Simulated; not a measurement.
SrC$_{2}$: how the free axis answers a strain

SrC$_{2}$, I4/mmm, a = 4.050 Å, c = 6.744 Å. The structure is a COD entry; whether it is the stable form wasn't checked. The program: PBEsol, PAW, 420 eV, Γ-centred 8×8×4 mesh on 6 atoms, Gaussian smearing 0.02 eV; no spin polarisation. Series: biaxial strain in the a-b plane, c and atoms relaxed; x is the strain in per cent. y is the change of c in per cent of 6.744 Å.

```tsv
x (%)	y (%)
-6.0	0.99
-4.0	0.65
-2.0	?
0.0	0.00
2.0	-0.31
4.0	-0.61
6.0	-0.91
```

Problem. Fit y = c1 x + c2 x² to the other rows, say what c1 measures, and predict the missing y.

Solution. Least squares on the rows shown. y = −0.1580 x + 0.001136 x². With no stress along c, c1 = −2C13/C33 = -0.158. At x = -2.0 the fit asked for gives 0.32 %. The run gave 0.32 %, the same to the digits shown.

Cost: 14 of the runs behind this (inputs of 6 atoms) took 2.8 to 56 s of wall time each (median 17 s), on one thread of AMD EPYC 9R45 (Zen 5) or Arm Neoverse V2. The hosts were shared, and the program was a development build.
